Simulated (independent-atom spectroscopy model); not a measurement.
Simulated ion backscattering from a thin film (Rutherford cross sections with L'Ecuyer screening, mean atomic weights, no energy loss or resonances); ideal resolution, and atoms about as light as the ion give no peak. Conditions: 2 MeV ⁴He ions, scattering angle 170°.

Question: Every element of the compound shows at least one peak. Which elements are present, and in what ratio?

| energy (keV) | relative intensity |
| --- | --- |
| 1330 | 32.7 |
| 1568 | 82.5 |
| 1617 | 100.0 |

In this model the signal per atom, relative to the largest, is 0.327 for the peak at 1330, 0.825 for the peak at 1568, 1.00 for the peak at 1617.

Answer: KZnAs. Assignments: 1330 K, 1568 Zn, 1617 As. Intensity over signal per atom gives K 32.7/0.327 ≈ 100, Zn 82.5/0.825 ≈ 100, As 100.0/1.00 ≈ 100, in the ratio 1 : 1 : 1.
